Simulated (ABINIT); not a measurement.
The system is NbB2.

```xyz
3
Lattice="3.0860 0.0000 0.0000 -1.5430 2.6726 0.0000 0.0000 0.0000 3.3060" Properties=species:S:1:pos:R:3 pbc="T T T"
Nb    0.0000    0.0000    0.0000
B     1.5430    0.8909    1.6530
B     0.0000    1.7817    1.6530
```

Base run:

- Program: ABINIT 10.8.3 (patched build)
- Functional: PW91
- Potentials or basis: JTH PAW PBE v2.0
- Cutoff: 435 eV
- k mesh: 10 × 10 × 8
- Occupations: fermi-dirac, width 0.05 eV
- Spin: no spin polarisation

Its results: band gap on the k mesh none (metal or under the smearing width); pressure 6.2 GPa.

**Question.** The run is repeated on the same cell with these changes: functional from PW91 to LDA; potentials or basis from JTH PAW PBE v2.0 to PseudoDojo NC SR LDA v0.4.1 standard; cutoff from 435 eV to 1116 eV. What comes out?

**Answer.** Band gap on the k mesh none (metal or under the smearing width); pressure -4.8 GPa.

Caveats: the PAW data sets were made with another functional, which shifts forces and pressure a little (some runs); the atomic spheres overlap (some runs).

Wall times with 3 atoms in the input: PW91 band structure, 75 s on one thread of Intel Xeon at 2.5 GHz (Skylake/Cascade Lake); LDA band structure, 97 s on one thread of Arm Neoverse V2. Launch command: `abinit run.abi > log 2>&1`. This isn't a like-for-like benchmark. The hosts were shared with other jobs.
